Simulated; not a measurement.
# Hf (P6_3/mmc): notebook, part 2 of 2

**3. Phonons, PBEsol**

Contents of input.yaml:

```yaml
crystal:
  lattice:
    - [3.1967, 0.0, 0.0]
    - [-1.59835, 2.7684234083, 0.0]
    - [0.0, 0.0, 5.0578]
  atoms:
    - { symbol: Hf, position: [0.6666666667, 0.3333333333, 0.75] }
    - { symbol: Hf, position: [0.3333333333, 0.6666666667, 0.25] }
hamiltonian:
  xc: pbesol
  pseudopotentials: { kind: paw }
kpoints:
  mp_grid: { grid: [8, 8, 6] }
scf:
  occupations: { method: fermi_dirac, width: 0.05 }
phonons:
  method: dfpt
  qmesh: [2, 2, 2]
  temperatures: { t_max: 1000, t_step: 100 }
  qpath:
    path:
      - [[0.0, 0.0, 0.0], [0.5, 0.0, 0.0], [0.3333333333, 0.3333333333, 0.0], [0.0, 0.0, 0.0], [0.0, 0.0, 0.5], [0.5, 0.0, 0.5], [0.3333333333, 0.3333333333, 0.5], [0.0, 0.0, 0.5]]
      - [[0.5, 0.0, 0.5], [0.5, 0.0, 0.0]]
      - [[0.3333333333, 0.3333333333, 0.0], [0.3333333333, 0.3333333333, 0.5]]
    npoints: 8
```

Potentials or basis: built-in PAW.

Started as:

```console
$ dft run input.yaml --threads 2 --pin off --max-ram 5632MiB --backend cpu --events-out ev --progress --plain --runs-dir out
```

The program printed:

```text
Warning: RAYON_NUM_THREADS=2 ignored (pool sized by the plan → 2); use --threads N
Engine: dft, aarch64-unknown-linux-gnu
Pseudopotentials: kind: paw
Pseudopotential: Hf, paw, valence charge 26, recommended cutoff 420 eV (normal), Hf.paw
Functional definition: PBEsol
  exchange = pbesol_x
  correlation = pbesol_c
Crystal: 2 atoms, lattice volume = 44.761 Å³
Basis set: ecut = 420 eV, 881 PW (Γ), exchange–correlation on 48×48×72 points (8 copies of the dense FFT grid, shifted against one another)
Bands: 32, of which v1, the nominal top of the filled ones, is band 26 counted from 1 (25 counted from 0)
Symmetry: 24 space group operations
k-points: 40 of 384
Non-local potential: Hf, projectors of the file, l = 0: 3, l = 1: 2, l = 2: 2, l = 3: 3
PAW form: soft (Blöchl's): semilocal exchange-correlation on the pseudo side does not see the compensation charge
PAW frozen core: Hf, regenerated for the run's functional, and the local potential with it (the file was generated under x = pbe(κ = 0.804, μ = 0.2195149727645171), c = pbe(β = 0.06672455060314922))
PAW one-centre angular grid: Hf, 590 points (default); XC on 64 Gauss nodes
Initial density: superposition of atomic densities (neutral atoms: chi_scale 0, normalization atom), corrected by the library's trained network
Initial wavefunctions: pseudopotential atomic-orbital guess
Functional: x = pbesol(κ = 0.804, μ = 0.12345679012345678), c = pbesol(β = 0.046)
SCF iter   1: F=—  HF=-31196.044834 eV  |F-HF|=—  |Δ(HF+E_count)|=         —  Δρ=2.99e-3  dr2=1.83e-3  ethr=1.77e-3  ⟨swp⟩=4.6  Hψ=4235  notcnv=0
preconditioner: auto → Kerker (q_TF=auto, 2.797 Å⁻¹)  [metal: Δε(μ)=0.058 eV  Ē_g=17.516 eV  σ=0.050 eV  W_gap=0.28  n_scr=22 (ndim 8)  ℏωp=38.5 eV  f_vac=0.000  D(μ)=1.06/eV (n_scr^D=2)]
SCF iter   2: F=—  HF=-31196.045235 eV  |F-HF|=—  |Δ(HF+E_count)|=   4.01e-4  Δρ=1.77e-3  dr2=6.38e-4  ethr=3.52e-6  ⟨swp⟩=2.3  Hψ=2609  notcnv=0
SCF iter   3: F=—  HF=-31196.045427 eV  |F-HF|=—  |Δ(HF+E_count)|=   1.92e-4  Δρ=6.00e-4  dr2=1.28e-4  ethr=1.23e-6  ⟨swp⟩=2.1  Hψ=2027  notcnv=0
SCF iter   4: F=—  HF=-31196.045377 eV  |F-HF|=—  |Δ(HF+E_count)|=   4.91e-5  Δρ=1.64e-4  dr2=9.40e-6  ethr=2.47e-7  ⟨swp⟩=2.0  Hψ=2269  notcnv=0  defer=1
SCF iter   5: F=—  HF=-31196.045386 eV  |F-HF|=—  |Δ(HF+E_count)|=   8.45e-6  Δρ=2.97e-5  dr2=3.37e-7  ethr=1.81e-8  ⟨swp⟩=2.0  Hψ=2278  notcnv=0  defer=1
SCF iter   6: F=—  HF=-31196.045382 eV  |F-HF|=—  |Δ(HF+E_count)|=   3.89e-6  Δρ=1.51e-5  dr2=8.48e-8  ethr=6.49e-10  ⟨swp⟩=2.2  Hψ=2181  notcnv=0  defer=1
SCF iter   7: F=—  HF=-31196.045382 eV  |F-HF|=—  |Δ(HF+E_count)|=   3.28e-8  Δρ=2.25e-6  dr2=2.86e-9  ethr=1.63e-10  ⟨swp⟩=2.0  Hψ=2063  notcnv=0  defer=1
SCF iter   8: F=—  HF=-31196.045382 eV  |F-HF|=—  |Δ(HF+E_count)|=  7.68e-10  Δρ=9.00e-7  dr2=2.34e-10  ethr=5.49e-12  ⟨swp⟩=2.1  Hψ=2355  notcnv=0  defer=1
SCF iter   9: F=-31196.045382 eV  HF=-31196.045382 eV  |F-HF|=3.64e-12  |Δ(HF+E_count)|=  8.00e-11  Δρ=1.72e-7  dr2=8.99e-12  ethr=1.00e-12  ⟨swp⟩=5.6  Hψ=7315  notcnv=0
SCF 1 converged in 9 iterations: F = -31196.045382 eV  dr2 = 8.99e-12
NSCF: frozen V_eff on 40 k-points
NSCF: frozen V_eff on 84 k-points
DFPT response loops at q = (0, 0, 0) (fractional): preconditioner auto → Kerker (q_TF=auto, 2.797 Å⁻¹) (partly filled bands, converged f_vac=0.000); β = 1.00, the filter's whole step (`scf.mixing.beta` (0.50) is not read by the response loops under this deck's `scf.mixing.preconditioner`; to damp them name `kerker` or `kerker_dos`, under which they read `scf.mixing.beta`, and type it under 1.00, their step now; both keys bind the ground state too); Broyden in place of MSR1
NSCF: frozen V_eff on 168 k-points
DFPT response loops at q = (0, 0, -0.5) (fractional): mixed as the last ones told, above
NSCF: frozen V_eff on 168 k-points
DFPT response loops at q = (0, -0.5, 0) (fractional): mixed as the last ones told, above
NSCF: frozen V_eff on 168 k-points
DFPT response loops at q = (0, -0.5, -0.5) (fractional): mixed as the last ones told, above
SCF converged after 9 iterations
Free energy (F): -31196.045382 eV
Harris-Foulkes:  -31196.045382 eV  (|F-HF|=3.64e-12)
Internal energy: -31196.036031 eV  (E = F + TS)
E sigma→0 (E₀):  -31196.040706 eV
Entropy (-TS):   -0.009351 eV (-4.676 meV/atom)
Fermi energy:    19.724526 eV
--- Per-component energies (eV) ---
  E_band       = 64.913732
  E_kinetic    = 848.488079
  E_local      = -10157.496607  (includes V_loc(G=0)·N_el)
  E_nonlocal   = -2477.490174
  E_hartree    = 4772.499868
  E_xc         = -595.245823
  E_vxc        = -531.571270  (∫ρ·V_xc dr)
  E_paw        = -13614.573326  (= ΣΔE_a)
  E_vpaw       = 2837.984218  (= ΣTr[D̂ρ^β])
  E_aug_tail   = -0.000003  (compensation charges beyond the density's cutoff)
  E_ewald      = -9974.720229
  E_core_change = 2.502183  (= ΣΔE_core)
  E_smearing   = -0.009351  (= −TS)
  E_closure    = 0.000000  (closes the sum)
  Σ components = -31196.045382   (vs F -31196.045382, Δ=0.00e0)
--- Band table (eV; the first three rows and the last of 40) ---
  k-point 0: bands = ["-42.1444", "-42.0729", "-11.2881", "-10.5424", "-10.5424", "-10.4142", "-10.4132", "-10.4132", "7.8809", "7.9150", "7.9150", "7.9151", "7.9165", "7.9165", "7.9222", "7.9273", "7.9273", "7.9360", "7.9548", "7.9548", "7.9968", "8.0004", "12.3542", "16.0168", "20.3983", "20.8924", "20.8924", "21.1720", "21.7126", "21.7126", "22.3460", "22.3460"]
  k-point 1: bands = ["-42.1397", "-42.0777", "-11.2332", "-10.5338", "-10.5338", "-10.4768", "-10.4219", "-10.4219", "7.8818", "7.9036", "7.9036", "7.9160", "7.9181", "7.9200", "7.9200", "7.9315", "7.9315", "7.9377", "7.9591", "7.9591", "7.9970", "8.0002", "12.6086", "15.8755", "20.0680", "20.7643", "20.7643", "20.9543", "21.5107", "21.5107", "22.7465", "22.7465"]
  k-point 2: bands = ["-42.1266", "-42.0908", "-11.0808", "-10.6446", "-10.5103", "-10.5103", "-10.4457", "-10.4457", "7.8857", "7.8978", "7.8978", "7.9046", "7.9079", "7.9079", "7.9251", "7.9372", "7.9471", "7.9471", "7.9624", "7.9624", "7.9977", "7.9995", "13.3222", "15.3113", "19.7021", "20.4232", "20.6609", "20.6609", "21.1067", "21.1067", "23.6046", "23.6046"]
  k-point 39: bands = ["-42.0689", "-42.0689", "-11.1040", "-11.1040", "-10.8353", "-10.8353", "-10.5538", "-10.5538", "7.9096", "7.9096", "7.9142", "7.9142", "7.9228", "7.9228", "7.9353", "7.9353", "7.9359", "7.9359", "7.9398", "7.9398", "7.9779", "7.9779", "17.4625", "17.4625", "18.7825", "18.7825", "19.4938", "19.4938", "22.2378", "22.2378", "24.9963", "24.9963"]
--- Phonons (Γ-DFPT): 2 representative perturbations + reference (Σ response iterations 6) ---
  ASR residual: 1.463e-4 → 0.000e0 eV/Å²; symmetrization residual: 1.854e-12 eV/Å²
  ASR residual per site (eV/Å²): 1.46e-4 1.46e-4
  Γ frequencies (cm⁻¹): 0.00 0.00 0.00 74.96 74.96 105.90
--- Phonons (arbitrary-q DFPT): 4 irreducible q on the 2×2×2 mesh ---
  q = [0.0000, 0.0000, 0.0000] (star 1, of the zone-centre solve; hermiticity 1.62e-13, symmetrization 5.03e-13): -0.00 0.00 0.00 74.96 74.96 105.90
  q = [0.0000, 0.0000, -0.5000] (star 1, 2 solved perturbations in 124 linear systems a pass and spin channel, the states on 84 of 384 k-point pairs; hermiticity 2.55e-11, symmetrization 1.29e-11): 54.80 54.80 54.80 54.80 105.63 105.63
  q = [0.0000, -0.5000, 0.0000] (star 3, 3 solved perturbations on 84 of 384 k-point pairs; hermiticity 1.05e-12, symmetrization 5.37e-14): 65.77 71.23 116.22 118.47 124.45 132.67
  q = [0.0000, -0.5000, -0.5000] (star 3, 3 solved perturbations on 84 of 384 k-point pairs; hermiticity 3.40e-7, symmetrization 1.70e-13): 97.21 97.21 99.83 99.83 147.97 147.97
  sum rule: each row above includes the acoustic sum rule's correction from the zone centre's row sums; it moved no ω² by more than (0.47 cm⁻¹)²
  mesh force constants: q→R imaginary residual 1.35e-17; ASR residual 1.463e-4 → 0.000e0 eV/Å²; symmetrization residual 6.217e-15 eV/Å²
  interpolated dispersion: 75 rows × 6 modes
  density of states and harmonic sums: on the 22×22×12 q-mesh, interpolated from the force constants of a 2×2×2 supercell (no non-analytic term)
  largest difference from the sums on the solved wave vectors: F 8.11e-2 eV, S 1.13e-4 and C_V 3.23e-5 eV/K
  zero-point energy: 0.037182 eV/cell   skipped modes (ω ≤ 0): 3   left out of the sums: 8.61e-5 of the cell's modes: C_V's classical limit lies that fraction below 3 k_B per atom; for a crystal, a wire or a layer, F and S can be off by more, and a phonons.interpolated_qmesh denser along its periods is the remedy for the sampling
```

It took 67 s on 2 threads of Arm Neoverse V1, shared host; peak memory 0.66 GiB.

Results:

* Free energy: -31196.0454 eV
* Band gap on the k mesh: none (metal or under the smearing width)
* Highest phonon frequency: 148 cm⁻¹

Levels at points of the mesh, in eV from the Fermi level:
```
             k point  band 23  band 24  band 25  band 26  band 27  band 28  band 29  band 30
  (0.00, 0.00, 0.00)    -7.37    -3.71     0.67     1.17     1.17     1.45     1.99     1.99
 (0.00, 0.00, -0.50)    -5.39    -5.39     0.16     0.16     1.05     1.05     1.05     1.05
 (0.00, -0.50, 0.00)    -3.35    -2.75    -2.22    -0.78     0.77     0.87     1.67     5.88
(0.00, -0.50, -0.50)    -3.41    -3.41    -0.98    -0.98     1.20     1.20     2.64     2.64
```

Phonon frequencies in cm⁻¹ (negative: imaginary):
```
                q point            frequencies
  (0.000, 0.000, 0.000)        0 0 0 75 75 106
 (0.000, 0.000, -0.500)    55 55 55 55 106 106
 (0.000, -0.500, 0.000)  66 71 116 118 124 133
(0.000, -0.500, -0.500)  97 97 100 100 148 148
```

Caveat: the q mesh is small, so phonon branches between its points and thermal values are rough; the PAW data sets come from PBE, with cores solved anew for the run's functional, which leaves a small shift of forces and pressure. Spin-orbit coupling is left out, which matters for the levels of Hf.
